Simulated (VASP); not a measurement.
Set up this calculation in VASP 6.6.1, as the native input.

```
Task                   : single point
Functional             : PBE
Dispersion             : D3(BJ)
Potentials or basis    : VASP PAW PBE potentials, release 64 (Tl_d, Cl)
Cutoff                 : 520 eV
k mesh                 : 8 × 8 × 8
Occupations            : gaussian, width 0.05 eV
Spin                   : no spin polarisation
Dipole correction      : no
Further INCAR settings : ALGO = Normal; EDIFF = 1e-06; NBANDS = 17
```

The structure of TlCl lies in POSCAR:

```
TlCl
1.0
    3.7764900000      0.0000000000      0.0000000000
    0.0000000000      3.8340000000      0.0000000000
    0.0000000000      0.0000000000      3.8340000000
Tl Cl
1 1
Direct
    0.0000000000      0.0000000000      0.0000000000
    0.5000000000      0.5000000000      0.5000000000
```

The cell isn't the ideal one: strain -0.0150 x Voigt [1, 0, 0, 0, 0, 0], atoms carried along.

These files were run (other wordings do the same):

INCAR

```
SYSTEM = TlCl
PREC = Accurate
ENCUT = 520
EDIFF = 1E-6
ISMEAR = 0
SIGMA = 0.05
LREAL = .FALSE.
LASPH = .TRUE.
NELM = 80
ALGO = Normal
ISIF = 2
LWAVE = .FALSE.
LCHARG = .FALSE.
GGA = PE
IVDW = 12
NBANDS = 17
```

KPOINTS

```
regular mesh
0
G
  8 8 8
  0 0 0
```

Potentials or basis: VASP PAW PBE potentials, release 64 (Tl_d, Cl).

Launch:

```console
$ cat potpaw_PBE.64/Tl_d/POTCAR potpaw_PBE.64/Cl/POTCAR > POTCAR
$ mpirun -np 1 vasp_std > vasp.out
```

It gave:

* Pressure: 0.4 GPa
* Band gap on the k mesh: 1.97 eV, indirect (least direct gap 1.99 eV)
* Dispersion energy per atom: -0.258 eV

Caveat: spin-orbit coupling is left out, which as a rule narrows the gap of such compounds by several tenths of an eV.

Wall time 24 s on 1 thread of AMD EPYC 9R45 96-Core Processor (Zen 5), on a shared host, peak memory 0.19 GiB.
